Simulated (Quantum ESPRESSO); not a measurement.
SnSb:

```
Sb Sn
1.0
     0.00000    3.06500    3.06500
     3.06500    0.00000    3.06500
     3.06500    3.06500    0.00000
Sb Sn
1 1
Direct
  0.50000 0.50000 0.50000
  0.00000 0.00000 0.00000
```

Measurements of this composition are mostly on another form, of space group No. 166.

- Program: Quantum ESPRESSO 7.5
- Task: single point
- Functional: PBE
- Potentials or basis: SSSP 1.3 efficiency PBE
- Cutoff: 816 eV
- Density cutoff: 6531 eV
- k mesh: 8 × 8 × 8
- Occupations: fermi-dirac, width 0.05 eV
- Spin: no spin polarisation

On this cell: pressure 1.6 GPa; largest force zero by symmetry; band gap on the k mesh none (metal or under the smearing width).

The same run follows on a disturbed copy (atoms moved at random, drawn with an rms of 0.05 Å):

```
Sb Sn
1.0
     0.00000    3.06500    3.06500
     3.06500    0.00000    3.06500
     3.06500    3.06500    0.00000
Sb Sn
1 1
Direct
  0.49984 0.50288 0.50096
  0.99172 0.00698 0.00747
```

Q: What changes?

A: The energy (extrapolated to zero smearing) moves by +0.6 meV/atom; pressure 1.6 GPa; largest force 0.072 eV/Å; band gap on the k mesh none (metal or under the smearing width).

Forces on the atoms (eV/Å):
```
Sb   0.067 -0.010 -0.025
Sn  -0.067  0.010  0.025
```

Stress tensor (GPa, compression positive):
```
1.68 0.00 0.00
0.00 1.59 0.00
0.00 0.00 1.60
```

Time and hardware: of two timed runs behind this (PBE single point; inputs of 2 atoms), the shorter took 44 s of wall time and the longer 3.6 min, on one thread of Intel Xeon 6975P-C (Granite Rapids). Launch command of the longer: `OMP_NUM_THREADS=1 pw.x -in pw.in > pw.out`. The hosts were shared with other jobs.
